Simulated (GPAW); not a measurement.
Crystal: Cl.

```xyz
4
Lattice="3.1450 -2.2500 0.0000 3.1450 2.2500 0.0000 0.0000 0.0000 8.2100" Properties=species:S:1:pos:R:3 pbc="T T T"
Cl    3.1450    0.5850    3.2840
Cl    3.1450    1.6650    7.3890
Cl    3.1450   -0.5850    4.9260
Cl    3.1450   -1.6650    0.8210
```

```yaml
Program: GPAW 26.7.0
Task: relaxation of cell and atoms
Functional: PBEsol
Potentials_or_basis: PAW data sets generated in the run's folder for this functional
Cutoff: 600 eV
Basis: pw
k_mesh: 5 × 5 × 2
Occupations: fermi-dirac, width 0.05 eV
Spin: no spin polarisation
```

At the start: pressure -0.9 GPa; volume 29.05 Å³/atom.

Problem. How do energy, volume and symmetry change on relaxing?

Solution. Over 22 steps the energy falls by 26.3 meV/atom and the volume is 26.29 Å³/atom (-9.5 %); space group Cmce (No. 64, to 0.05 Å).

Step by step:
```csv
step,energy change (eV),largest force (eV/Å),pressure (GPa),volume (Å³)
1,0.0000,0.1228,-0.86,116.19
2,-0.0021,0.0969,-0.72,116.00
3,-0.0083,0.2535,-0.23,114.99
4,-0.0138,0.3616,0.02,114.01
5,-0.0348,0.6075,0.75,109.50
6,-0.0471,0.5274,0.99,106.13
7,-0.0592,0.2666,0.44,105.98
8,-0.0647,0.0615,-0.18,106.49
9,-0.0650,0.0695,-0.22,106.19
10,-0.0663,0.1085,-0.29,105.59
11,-0.0699,0.1896,-0.38,104.23
12,-0.0765,0.2667,-0.39,101.94
13,-0.0825,0.2528,-0.28,100.15
14,-0.0869,0.1492,-0.08,100.13
15,-0.0895,0.0177,0.21,100.66
16,-0.0896,0.0201,0.17,100.70
17,-0.0903,0.0432,0.08,100.83
18,-0.0920,0.0813,-0.06,101.25
19,-0.0954,0.1229,-0.23,102.16
20,-0.0997,0.1354,-0.33,103.45
21,-0.1034,0.0936,-0.25,104.59
22,-0.1053,0.0216,-0.07,105.17
```

Final structure:
```yaml
crystal:
  lattice:
    - [3.40328, -1.94147, -0.00002]
    - [3.40328, 1.94147, 0.00002]
    - [0.00000, 0.00005, 7.95832]
  atoms:
    - { symbol: Cl, position: [0.37019, 0.62981, 0.38857] }
    - { symbol: Cl, position: [0.12973, 0.87027, 0.88855] }
    - { symbol: Cl, position: [0.62981, 0.37019, 0.61143] }
    - { symbol: Cl, position: [0.87027, 0.12973, 0.11145] }
```

Caveat: the real-space grid changes only in steps as the cell moves.

Time and hardware: the PBEsol cell relaxation behind this (4 atoms in its input) took 12 min on one thread of Arm Neoverse V1. The host was shared, so the time is rough.
